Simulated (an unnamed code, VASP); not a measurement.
One calculation of CdI2, two programs

Contents of INCAR:

```
ALGO     = Normal         # electronic algorithm
EDIFF    = 1E-7           # SCF threshold, eV
ENCUT    = 520            # plane-wave cutoff, eV
GGA      = PS             # functional
ISIF     = 2              # what is computed and relaxed
ISMEAR   = -1             # smearing method
LASPH    = True           # aspherical terms in the spheres
LCHARG   = False          # write CHGCAR
LREAL    = False          # projectors in reciprocal space
LWAVE    = False          # write WAVECAR
NBANDS   = 20             # bands
NELM     = 100            # most SCF steps
PREC     = Accurate       # precision mode
SIGMA    = 0.05           # smearing width, eV
```

The input KPOINTS:

```
k-points
0
Gamma
  7 7 4
```

File POSCAR:

```
CdI2
1.0
    4.2998485098      0.0000000000      0.0000000000
   -2.1499242549      3.7237780420      0.0000000000
    0.0000000000      0.0000000000      6.9492603508
I Cd
2 1
Direct
    0.6666666667      0.3333333333      0.7508000000
    0.3333333333      0.6666666667      0.2492000000
    0.0000000000      0.0000000000      0.0000000000
```

File input.yaml:

```yaml
crystal:
  lattice:
    - [4.2998485098, 0.0, 0.0]
    - [-2.1499242549, 3.723778042, 0.0]
    - [0.0, 0.0, 6.9492603508]
  atoms:
    - { symbol: I, position: [0.6666666667, 0.3333333333, 0.7508] }
    - { symbol: I, position: [0.3333333333, 0.6666666667, 0.2492] }
    - { symbol: Cd, position: [0.0, 0.0, 0.0] }
hamiltonian:
  xc: pbesol
  pseudopotentials: { kind: paw }
kpoints:
  mp_grid: { grid: [7, 7, 4] }
scf:
  occupations: { method: fermi_dirac, width: 0.05 }
output:
  forces: true
  stress: true
  eigenvalues: true
```

Change from the starting cell: volume scaled by 1.04.

Alike in both runs: task single point; functional PBEsol; k mesh 7 × 7 × 4; occupations fermi-dirac, width 0.05 eV; no spin polarisation.

```csv
,VASP,unnamed code
version,VASP 6.6.1,unnamed code
potentials or method,"VASP PAW PBE potentials, release 64 (I, Cd)",unnamed-code PAW
plane-wave cutoff (eV),520,420
valence electrons in the cell,26,54
```

VASP gave:

```
gap on the k mesh at the Fermi level (eV)       : 2.24
least direct gap on the mesh (eV)               : 2.36
pressure (GPa)                                  : -1.5
largest component of the traceless stress (GPa) : 0.14
rms of the force components (eV/Å)              : 0.128
```

**Question.** Which values does the unnamed code return?

**Answer.** gap on the k mesh at the Fermi level (eV): 2.25; least direct gap on the mesh (eV): 2.37; pressure (GPa): -1.6; largest component of the traceless stress (GPa): 0.15; rms of the force components (eV/Å): 0.138.

Atom by atom the forces differ by 0.010 eV/Å (rms over components). The two sets of potentials don't hold the same shells in valence.

Caveats: spin-orbit coupling is left out, which moves the levels of the heavy elements; this functional lacks dispersion, which binds the layers, so the pressure and a relaxed spacing across them are unreliable; the PAW data sets were made with another functional, which shifts forces and pressure a little (VASP); an odd mesh through Γ misses points on the zone boundary, where band edges often lie (VASP); odd divisions of the mesh miss points on the zone boundary, where band edges often lie, so the gap on the mesh can be too wide (unnamed code); the PAW data sets come from PBE, with cores solved anew for the run's functional, which leaves a small shift of forces and pressure (unnamed code).

Run times:

- unnamed code: 3.3 s of wall time on 2 threads of an Intel Xeon at 2.7 GHz, started by `dft run input.yaml --threads 2 --pin off --max-ram 5632MiB --backend cpu --events-out ev --progress --plain --runs-dir out`.

Each run was timed once on a shared host, so it is rough. A run may also have computed things that aren't shown. The unnamed code was a development build.
